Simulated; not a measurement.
# YSb (Fm-3m): settings compared

The runs below take YSb through single point, relaxation of cell and atoms, with PBE, RPBE.

All numbers are computed with an electronic-structure code; they aren't measurements. Logs are shortened: lines on timing, memory, paths and dates and some standing lists are left out, and cuts for length are marked.

## Step 1: The structure

It takes space group Fm-3m (No. 225, cubic). The conventional cell has a = 6.190 Å, b = 6.190 Å, c = 6.190 Å, α = 90.00°, β = 90.00°, γ = 90.00°. Sb (site symmetry m-3m) has 6 Y at 3.10 Å as nearest neighbours. Y (site symmetry m-3m) is surrounded by 6 Sb at 3.10 Å.

## Step 2: Single point, PBE

The input, input.yaml:

```yaml
crystal:
  lattice:
    - [0.0, 3.095, 3.095]
    - [3.095, 0.0, 3.095]
    - [3.095, 3.095, 0.0]
  atoms:
    - { symbol: Sb, position: [0.0, 0.0, 0.0] }
    - { symbol: "Y", position: [0.5, 0.5, 0.5] }
kpoints:
  mp_grid: { grid: [5, 5, 5] }
scf:
  occupations: { method: fermi_dirac, width: 0.06 }
hamiltonian:
  xc: pbe
  pseudopotentials: { kind: all_electron, lapw: { basis_error: 0.002 } }
output:
  forces: true
  stress: true
  eigenvalues: true
```

Potentials or basis: all-electron LAPW, scalar-relativistic.

Started as:

```sh
$ dft run input.yaml --threads 1 --pin off --max-ram 3072MiB --backend cpu --events-out ev --progress --plain --runs-dir out
```

Output:

```text
Warning: RAYON_NUM_THREADS=1 ignored (pool sized by the plan → 1); use --threads N
LAPW: plane waves up to 6.644 Å⁻¹, error target 2.0e-3 eV per atom; small_component_spin mean_spin; Y in spheres of 1.513 Å, 27 of its electrons in bands, Dirac shells []; Sb in spheres of 1.582 Å, 23 of its electrons in bands, Dirac shells [] (how accurate: hamiltonian.pseudopotentials.lapw.basis_error, Limitations)
Engine: dft, aarch64-unknown-linux-gnu
Pseudopotentials: kind: all_electron
Pseudopotential: Sb, LAPW, valence charge 23, lapw/all_electron/scalar/gaussian/Sb, Koelling and Harmon's equation, gaussian nucleus
Pseudopotential: Y, LAPW, valence charge 27, lapw/all_electron/scalar/gaussian/Y, Koelling and Harmon's equation, gaussian nucleus
Functional definition: PBE
  parameter kappa = 0.804
  parameter beta = 0.06672455060314922
  exchange = pbe_x(kappa = kappa, mu = beta*pi^2/3)
  correlation = pbe_c(beta = beta)
Crystal: 2 atoms, lattice volume = 59.294 Å³
Basis set: ecut = 168.19801209967528 eV, 283 PW (Γ), exchange–correlation at level 2
Bands: 30, of which v1, the nominal top of the filled ones, is band 25 counted from 1 (24 counted from 0)
Symmetry: 48 space group operations
Space group: Fm-3m (ITA 225), of the structure as read, at distance tolerance 3.9e-5 Å
k-points: 10 of 125
Non-local potential: Sb, projectors of the file, none
Non-local potential: Y, projectors of the file, none
Initial density: superposition of atomic densities (chi_scale 0.1, normalization cell, long waves kept (reshape's long-wave potential 0.00 eV rms))
Initial wavefunctions: plane waves of lowest kinetic energy (no species holds an atomic orbital)
Functional: x = pbe(κ = 0.804, μ = 0.2195149727645171), c = pbe(β = 0.06672455060314922)
iter 1 solved again at ethr=1.10e-3 eV; its pass at ethr=1.00e-1 eV (dr2=5.49e-1 eV) is discarded
SCF iter   1: F=—  HF=-268489.977010 eV  |F-HF|=—  |Δ(HF+E_count)|=         —  Δρ=2.05e-2  dr2=5.49e-1  ethr=1.10e-3  ⟨swp⟩=2.1  Hψ=1790  notcnv=0
preconditioner: auto → none  [insulator: Δε(μ)=0.683 eV  Ē_g=7.129 eV  σ=0.060 eV  W_gap=0.51  n_scr=14 (ndim 8)  ℏωp=13.6 eV  f_vac=0.000  D(μ)=0.42/eV (n_scr^D=0)  ε∞_Penn≈4.7]
iter 2 solved again at ethr=2.27e-5 eV; its pass at ethr=1.10e-3 eV (dr2=1.14e-2 eV) is discarded
SCF iter   2: F=—  HF=-268489.859546 eV  |F-HF|=—  |Δ(HF+E_count)|=   1.17e-1  Δρ=5.27e-3  dr2=1.14e-2  ethr=2.27e-5  ⟨swp⟩=2.0  Hψ=1568  notcnv=0
SCF iter   3: F=—  HF=-268489.856842 eV  |F-HF|=—  |Δ(HF+E_count)|=         —  Δρ=3.79e-3  dr2=1.34e-2  ethr=2.27e-5  ⟨swp⟩=2.4  Hψ=939  notcnv=0
the basis was enlarged: its passes take 66.9 KiB over the memory plan, 1 of 1 planned eigensolver slots
SCF iter   4: F=—  HF=-268489.859365 eV  |F-HF|=—  |Δ(HF+E_count)|=   2.52e-3  Δρ=5.31e-4  dr2=1.06e-4  ethr=2.27e-5  ⟨swp⟩=2.0  Hψ=901  notcnv=0
SCF iter   5: F=—  HF=-268489.859466 eV  |F-HF|=—  |Δ(HF+E_count)|=   1.01e-4  Δρ=7.29e-5  dr2=2.05e-6  ethr=2.13e-7  ⟨swp⟩=2.9  Hψ=936  notcnv=0
SCF iter   6: F=—  HF=-268489.859468 eV  |F-HF|=—  |Δ(HF+E_count)|=   2.59e-6  Δρ=1.27e-5  dr2=4.42e-8  ethr=4.11e-9  ⟨swp⟩=3.0  Hψ=940  notcnv=0
SCF iter   7: F=-268489.859469 eV  HF=-268489.859469 eV  |F-HF|=9.31e-9  |Δ(HF+E_count)|=   1.72e-7  Δρ=2.43e-6  dr2=1.61e-9  ethr=8.84e-11  ⟨swp⟩=3.0  Hψ=976  notcnv=0
SCF 1 converged in 7 iterations: F = -268489.859469 eV  dr2 = 1.61e-9
SCF converged after 7 iterations
Free energy (F): -268489.859469 eV
Harris-Foulkes:  -268489.859469 eV  (|F-HF|=9.31e-9)
Internal energy: -268489.851872 eV  (E = F + TS)
E sigma→0 (E₀):  -268489.855671 eV
Entropy (-TS):   -0.007596 eV (-3.798 meV/atom)
Fermi energy:    11.920984 eV
--- Per-component energies (eV) ---
  E_band       = -3934.663593
  E_kinetic    = 280873.388409
  E_xc         = -7630.160671
  E_electrostatic = -541733.079610  (all electrons and nuclei)
  E_smearing   = -0.007596  (= −TS)
  E_closure    = 0.000000  (closes the sum)
  E_atoms      = -268478.796381  (free atoms, spherical and without spin; not in F)
  Σ components = -268489.859469   (vs F -268489.859469, Δ=0.00e0)
  Basis errors (estimates in eV, not in F): energy 6.4e-4 per atom: plane waves 5.4e-4 (3.0e-4 summed), levels above the bands 1.4e-32, relativity 1.0e-7, radial functions 9.3e-5, core shells 2.2e-7; eigenvalues (radial functions only) 2.2e-6; not estimated: angular momenta, meshes, grids; target (lapw.basis_error) 2.0e-3; muffin-tin radii Y 1.513 Å, Sb 1.582 Å
--- Forces (eV/Å), atoms counted from 1 ---
  atom   1  Sb    -0.00000000     0.00000000     0.00000000
  atom   2  Y      0.00000000    -0.00000000    -0.00000000
  max |Σ_I F_I| component: 5.65e-30 eV/Å
--- Stress (GPa, compression-positive) ---
        0.492994      -0.000000       0.000000
       -0.000000       0.492994      -0.000000
        0.000000      -0.000000       0.492994
  P = ⅓ Tr σ = 0.4930 GPa (4.930 kbar)
--- Band table (eV; the first three rows and the last of 10) ---
  k-point 0: bands = ["-269.2052", "-269.2052", "-269.2052", "-133.8175", "-133.8175", "-133.8175", "-133.8065", "-133.8065", "-130.9866", "-83.9550", "-83.9550", "-83.9550", "-30.7048", "-15.8037", "-15.8037", "-15.7714", "-15.7714", "-15.7714", "-10.6680", "-10.6680", "-10.6680", "2.3384", "12.9093", "12.9093", "12.9093", "13.2822", "13.2822", "13.2822", "13.8682", "13.8682"]
  k-point 1: bands = ["-269.2052", "-269.2052", "-269.2052", "-133.8175", "-133.8175", "-133.8175", "-133.8065", "-133.8065", "-130.9866", "-83.9550", "-83.9550", "-83.9550", "-30.7031", "-15.8062", "-15.8062", "-15.7712", "-15.7705", "-15.7705", "-10.7026", "-10.6651", "-10.6651", "2.7364", "10.5140", "11.4634", "11.4634", "13.7959", "13.7959", "13.8991", "15.8617", "15.8617"]
  k-point 2: bands = ["-269.2052", "-269.2052", "-269.2052", "-133.8175", "-133.8175", "-133.8175", "-133.8065", "-133.8065", "-130.9866", "-83.9550", "-83.9550", "-83.9550", "-30.7004", "-15.8102", "-15.8102", "-15.7709", "-15.7687", "-15.7687", "-10.7574", "-10.6603", "-10.6603", "3.5892", "8.3607", "10.5228", "10.5228", "14.6628", "14.8094", "14.8094", "16.4716", "18.1049"]
  k-point 9: bands = ["-269.2052", "-269.2052", "-269.2052", "-133.8175", "-133.8175", "-133.8175", "-133.8065", "-133.8065", "-130.9866", "-83.9550", "-83.9550", "-83.9550", "-30.6990", "-15.8074", "-15.8029", "-15.7708", "-15.7687", "-15.7665", "-10.7337", "-10.7131", "-10.6831", "3.6624", "9.1499", "10.0804", "10.3865", "13.9729", "14.7926", "15.2885", "15.7541", "16.5682"]
```

Run time: 3 s. Hardware: 1 thread of Arm Neoverse V1, shared host; peak memory 0.23 GiB.

Results:

```
Free energy            : -268489.8595 eV
Pressure               : 0.5 GPa
Band gap on the k mesh : none (metal or under the smearing width)
```

Caveat: the k mesh is thin for a metal, which can move the energy by tens of meV per atom.

## Step 3: Single point, PBE

The input, input.yaml:

```yaml
crystal:
  lattice:
    - [0.0, 3.095, 3.095]
    - [3.095, 0.0, 3.095]
    - [3.095, 3.095, 0.0]
  atoms:
    - { symbol: Sb, position: [0.0, 0.0, 0.0] }
    - { symbol: "Y", position: [0.5, 0.5, 0.5] }
kpoints:
  mp_grid: { grid: [8, 8, 8] }
scf:
  occupations: { method: gaussian, width: 0.028 }
hamiltonian:
  xc: pbe
  pseudopotentials: { kind: all_electron, lapw: { basis_error: 0.001 } }
output:
  forces: true
  stress: true
  eigenvalues: true
```

Potentials or basis: all-electron LAPW, scalar-relativistic.

Started as:

```sh
$ dft run input.yaml --threads 1 --pin off --max-ram 3072MiB --backend cpu --events-out ev --progress --plain --runs-dir out
```

It took 7.6 s on 1 thread of Arm Neoverse V1, shared host; peak memory 0.3 GiB.

It converged, with:

* Free energy: -268489.8699 eV
* Pressure: 0.5 GPa
* Band gap on the k mesh: none (metal or under the smearing width)

Levels at points of the mesh, in eV from the Fermi level:
```
             k point  band 23  band 24  band 25  band 26  band 27  band 28
  (0.00, 0.00, 0.00)     0.75     0.75     0.75     1.13     1.13     1.13
 (0.00, 0.00, -0.50)    -4.15    -1.75    -1.75     2.92     2.92     3.18
(0.00, -0.50, -0.50)    -2.86    -0.71    -0.71    -0.40     2.53     2.94
```

## Step 4: Relaxation of cell and atoms, RPBE

Changes to input.yaml since step 3:

```diff
@@ -11,5 +11,5 @@
 scf:
-  occupations: { method: gaussian, width: 0.028 }
+  occupations: { method: fermi_dirac, width: 0.05 }
 hamiltonian:
-  xc: pbe
+  xc: rpbe
   pseudopotentials: { kind: all_electron, lapw: { basis_error: 0.001 } }
@@ -18,2 +18,5 @@
   stress: true
-  eigenvalues: true
+relax:
+  f_tol: 0.01
+  max_steps: 60
+  cell: {}
```

Started as:

```sh
$ dft run input.yaml --threads 1 --pin off --max-ram 3072MiB --backend cpu --events-out ev --progress --plain --runs-dir out
```

It took 25 s on 1 thread of Arm Neoverse V1, shared host; peak memory 0.31 GiB.

The run converged. Its results:

| Item | Value |
| --- | --- |
| Free energy | -268505.3398 eV |
| Relaxed volume | 30.71 Å³/atom |
| Relaxed cell | a = 4.429 Å, b = 4.429 Å, c = 4.429 Å, α = 60.00°, β = 60.00°, γ = 60.00° |
| Space group after relaxing (to 0.05 Å) | Fm-3m (No. 225) |
| Energy gained by relaxing | 6.8 meV/atom |
| Ionic steps | 5 |
| Pressure after relaxing | 0.0 GPa |

The path:
```tsv
step	energy change (eV)	largest force (eV/Å)	volume (Å³)
1	0.0000	0.0000	59.29
2	-0.0070	0.0000	62.97
3	-0.0136	0.0000	61.50
4	-0.0136	0.0000	61.42
5	-0.0136	0.0000	61.42
```

Final structure:
```
Sb Y
1.0
     0.00000    3.13150    3.13150
     3.13150    0.00000    3.13150
     3.13150    3.13150    0.00000
Sb Y
1 1
Direct
  0.00000 0.00000 0.00000
  0.50000 0.50000 0.50000
```

The run has no spin-orbit coupling, so splittings on Sb are missing. Zero-point motion and thermal expansion aren't in these numbers.

## Step 5: Summary

| task | level | cell | k mesh | cutoff (eV) | smearing | basis error allowed | gap on the mesh (eV) | pressure (GPa) |
| --- | --- | --- | --- | --- | --- | --- | --- | --- |
| single point | PBE | as given | 5 × 5 × 5 | 168 | fermi-dirac 0.06 eV | 0.002 eV/atom | none | 0.5 |
| single point | PBE | as given | 8 × 8 × 8 | 183 | gaussian 0.028 eV | 0.001 eV/atom | none | 0.5 |
| relaxation of cell and atoms | RPBE | relaxed | 8 × 8 × 8 | - | fermi-dirac 0.05 eV | 0.001 eV/atom | - | 0.0 |

Alike in all rows: potentials or basis all-electron LAPW, scalar-relativistic; no spin polarisation.

Caveats: the k mesh is thin for a metal, which can move the energy by tens of meV per atom (some runs).

Compare energies only between runs with the same functional and basis.
